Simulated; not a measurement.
# ScAl2: how settings move the results

An exercise on one series of results from a longer session: the logs are not shown, and one member is left open.

Program: an electronic-structure code. Level of theory: DFT PBE, scalar-relativistic, plane waves, PAW for the base; runs at other levels say so in their headings and inputs. These are calculated values, not measurements.

1 further run of the same task is left out (set aside as unsound or not needed).

### The system as given

It takes space group Fd-3m (No. 227, cubic). The conventional cell has a = 7.555 Å, b = 7.555 Å, c = 7.555 Å, α = 90.00°, β = 90.00°, γ = 90.00°. Sc (site symmetry -43m) has 12 Al at 3.13 Å and 4 Sc at 3.27 Å as nearest neighbours. Al (site symmetry -3m) is surrounded by 6 Al at 2.67 Å.

Coordinates:

```cif
data_structure
_symmetry_space_group_name_H-M 'Fd-3m:1'
_symmetry_Int_Tables_number 227
_cell_length_a 7.5553
_cell_length_b 7.5553
_cell_length_c 7.5553
_cell_angle_alpha 90.000
_cell_angle_beta 90.000
_cell_angle_gamma 90.000
_cell_volume 431.28
loop_
_atom_site_label
_atom_site_type_symbol
_atom_site_symmetry_multiplicity
_atom_site_Wyckoff_symbol
_atom_site_fract_x
_atom_site_fract_y
_atom_site_fract_z
_atom_site_occupancy
Sc1 Sc 8 a 0.50000 0.00000 0.50000 1
Al1 Al 16 d 0.12500 0.62500 0.12500 1
```

Source of the structure: the Materials Project (structure only). It is taken as it stands there.

### The base run, which the others are set against

The input, input.yaml:

```yaml
crystal:
  lattice:
    - [0.0, 3.7776526849, 3.7776526849]
    - [3.7776526849, 0.0, 3.7776526849]
    - [3.7776526849, 3.7776526849, 0.0]
  atoms:
    - { symbol: Sc, position: [0.5, 0.5, 0.5] }
    - { symbol: Sc, position: [0.75, 0.75, 0.75] }
    - { symbol: Al, position: [0.125, 0.125, 0.125] }
    - { symbol: Al, position: [0.625, 0.125, 0.125] }
    - { symbol: Al, position: [0.125, 0.625, 0.125] }
    - { symbol: Al, position: [0.125, 0.125, 0.625] }
basis:
  ecutwfc: 420
kpoints:
  mp_grid: { grid: [8, 8, 8] }
hamiltonian:
  xc: pbe
scf:
  occupations: { method: gaussian, width: 0.1 }
output:
  forces: true
  stress: true
  eigenvalues: true
  populations: true
  write_density: true
  write_potential: true
  elf: true
  volumetric_format: npy
```

It was run beforehand and gave: -1070.7533 eV/atom at zero smearing, pressure 1.12 GPa, largest force 0.000 eV/Å, no gap on the mesh, in 6 SCF cycles and 5.8 s.

Set-up of the first run:

The input, input.yaml:

```yaml
crystal:
  lattice:
    - [0.0, 3.7776526849, 3.7776526849]
    - [3.7776526849, 0.0, 3.7776526849]
    - [3.7776526849, 3.7776526849, 0.0]
  atoms:
    - { symbol: Sc, position: [0.5, 0.5, 0.5] }
    - { symbol: Sc, position: [0.75, 0.75, 0.75] }
    - { symbol: Al, position: [0.125, 0.125, 0.125] }
    - { symbol: Al, position: [0.625, 0.125, 0.125] }
    - { symbol: Al, position: [0.125, 0.625, 0.125] }
    - { symbol: Al, position: [0.125, 0.125, 0.625] }
basis:
  ecutwfc: 420
kpoints:
  mp_grid: { grid: [8, 8, 8] }
hamiltonian:
  xc: lda
scf:
  occupations: { method: gaussian, width: 0.1 }
output:
  forces: true
  stress: true
  eigenvalues: true
relax:
  adjacent_minimum: "off"
  f_tol: 0.01
  max_steps: 60
  cell: { stress_tol: 0.05 }
```

Launch:

```sh
dft run input.yaml --threads 1 --pin off --max-ram 2560MiB --backend cpu --events-out ev --progress --plain --runs-dir out
```

Steps of the session up to this table: Relaxation, functional: LDA; Relaxation, functional: PBEsol; Relaxation, functional: PBE; Relaxing with functional r2SCAN.

One table of the session follows, with a row left open; its other results are not shown here.

| functional | a (Å) | volume (Å³/atom) |
| --- | --- | --- |
| LDA | ? | ? |
| PBEsol | 7.527 | 17.77 |
| PBE | 7.587 | 18.19 |
| r2SCAN | 7.555 | 17.97 |

**Question.** Estimate the row for LDA.

**Answer.** a (Å): 7.452; volume (Å³/atom): 17.24. In the column «a (Å)» it is the lowest.

Wall times with 6 atoms in the input, where recorded: PBE single point, 5.8 s; PBEsol cell relaxation, 19 s; PBE cell relaxation, 19 s; LDA cell relaxation, 22 s; r2SCAN cell relaxation, 23 s. They ran on one thread of Arm Neoverse V1. Each time covers all that its run computed. The hosts were shared with other jobs. The program was a development build.
